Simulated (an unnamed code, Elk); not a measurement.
What spin–orbit coupling does to the bands of YN

```
Y N
1.0
     0.00000    2.43850    2.43850
     2.43850    0.00000    2.43850
     2.43850    2.43850    0.00000
Y N
1 1
Cartesian
  0.0000 0.0000 0.0000
  2.4385 2.4385 2.4385
```

Atoms are numbered in the order listed.

The cell is COD entry 9008768, as deposited and not checked against the literature; nothing was relaxed.

All numbers are computed: DFT, PBE, all-electron APW+lo, Dirac cores, scalar-relativistic bands (Elk 11.2.3 with local patches); DFT, PBE, all-electron APW+lo, Dirac cores, scalar-relativistic bands with second-variational spin-orbit coupling (Elk 11.2.3 with local patches).

Numerical set-up: a Γ-centred 10×10×10 k mesh, Fermi–Dirac smearing of 0.0272 eV, R·Kmax = 8 on the mean sphere radius, lmax = 10, no spin polarisation; the unnamed code's LAPW agrees with Elk's plain run of this crystal within 0.15 eV in the gap (where the two part, Elk's levels and gaps are left out).

Levels between -8 and 5 eV, each run counted from its own valence-band top. Scalar levels are listed once for both spins; with the coupling every spinor state is counted. Levels near the edges of the range can cross them.

Problem. At Γ (0.000, 0.000, 0.000) the scalar-relativistic levels are 0.00 (×3), 3.16 (×3), 4.24. What are they with spin–orbit coupling?

Solution. -0.06 (×2), 0.00 (×4), 3.12 (×4), 3.17 (×2), 4.23 (×2).

Problem. At U (0.625, 0.250, 0.625) the scalar-relativistic levels are -2.20, -1.58, -1.32, 2.47. What are they with spin–orbit coupling?

Solution. -2.22 (×2), -1.60 (×2), -1.33 (×2), 2.45 (×2).

Problem. Without the coupling the gap is 0.17 eV, indirect from Γ to X (0.5, 0, 0.5) (so small a gap may close at points that the mesh and path miss). And with it?

Solution. 0.16 eV, indirect from Γ to X (0.5, 0, 0.5) (so small a gap may close at points that the mesh and path miss).

Wall time with 2 atoms in the input: unnamed code, 7.8 s, on one thread of Intel Xeon 6975P-C (Granite Rapids), where recorded. The times give a sense of scale. Some hosts were shared, so the times are rough. The unnamed code was a development build.
